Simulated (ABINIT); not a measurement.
The system is SnSb (Stistaite).

```
Sb Sn
1.0
     2.15341    1.24327    3.57375
    -2.15341    1.24327    3.57375
     0.00000   -2.48655    3.57375
Sb Sn
1 1
Direct
  0.50000 0.50000 0.50000
  0.00000 0.00000 0.00000
```

```yaml
Program: ABINIT 10.8.3 (patched build)
Task: single point
Functional: PBE
Potentials_or_basis: JTH PAW PBE v2.0
Cutoff: 599 eV
k_mesh: 8 × 8 × 8
Occupations: fermi-dirac, width 0.05 eV
Spin: no spin polarisation
```

On this cell: pressure 1.8 GPa; largest force under 0.003 eV/Å; band gap on the k mesh none (metal or under the smearing width).

The same run follows on a disturbed copy (atoms moved at random, drawn with an rms of 0.05 Å):

```xyz
2
Lattice="2.1534 1.2433 3.5737 -2.1534 1.2433 3.5737 0.0000 -2.4865 3.5737" Properties=species:S:1:pos:R:3 pbc="T T T"
Sb    0.0014   -0.0033    5.4027
Sn    0.0293   -0.0195    0.0237
```

**Question.** What changes?

**Answer.** The energy (extrapolated to zero smearing) moves by +0.8 meV/atom; pressure 1.8 GPa; largest force 0.074 eV/Å; band gap on the k mesh none (metal or under the smearing width).

Forces in eV/Å, atoms in the order of the input:
```
Sb   0.055 -0.033 -0.037
Sn  -0.055  0.033  0.037
```

Stress tensor (GPa, compression positive):
```
 2.05  0.01 -0.01
 0.01  2.06  0.01
-0.01  0.01  1.27
```

Time and hardware: of two timed runs behind this (PBE single point; inputs of 2 atoms), the shorter needed 65 s of wall time and the longer 4.3 min, on one thread of Arm Neoverse V2. Launch command: `abinit run.abi > log 2>&1`. The hosts were shared, so the times are rough.
